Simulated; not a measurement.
A plane-wave DFT run (scalar-relativistic PAW potentials unless the input names others): input and command.

```yaml
crystal:
  lattice:
    - [6.99022, -0.178713, 1.13685]
    - [-0.353003, 4.294905, -0.297512]
    - [1.136648, -0.235353, 5.63361]
  atoms:
    - { symbol: Ca, position: [0.3408970995, 0.9867678115, 0.9554640902] }
    - { symbol: As, position: [0.1658866759, 0.4416602667, 0.4536103276] }
    - { symbol: As, position: [0.8118627097, 0.8303457124, 0.4908776915] }
    - { symbol: O, position: [0.3201086904, 0.5352052665, 0.165529058] }
    - { symbol: O, position: [0.671766978, 0.0444528886, 0.7442909698] }
    - { symbol: O, position: [0.038170594, 0.1122446952, 0.3305187309] }
    - { symbol: O, position: [0.9754714898, 0.6667208411, 0.6473909345] }
    - { symbol: O, position: [0.351791536, 0.5839433185, 0.6265690883] }
    - { symbol: O, position: [0.2584738974, 0.2391202371, 0.6456924607] }
basis:
  ecutwfc: 420
kpoints:
  mp_grid: { grid: [4, 5, 4] }
hamiltonian:
  xc: pbe
scf:
  occupations: { method: gaussian, width: 0.02 }
  max_iter: 50
output:
  forces: true
  eigenvalues: true
  stress: true
accuracy: 2.5
```

```bash
dft run input.yaml --threads 2 --pin off --max-ram 4096MiB --backend cpu --events-out ev --progress --plain --runs-dir out
```

What is wrong with this input?

The program refuses it, because of a value of the wrong type (accuracy: not typed → 2.5). Without that key it is accepted.

Abridged log:
```
Error: YAML parse error: error: line 29 column 1: unknown variant `2.5`, expected one of low, medium, high
  --> <input>:29:1
   |
27 |   eigenvalues: true
28 |   stress: true
29 | accuracy: 2.5
   | ^ unknown variant `2.5`, expected one of low, medium, high
```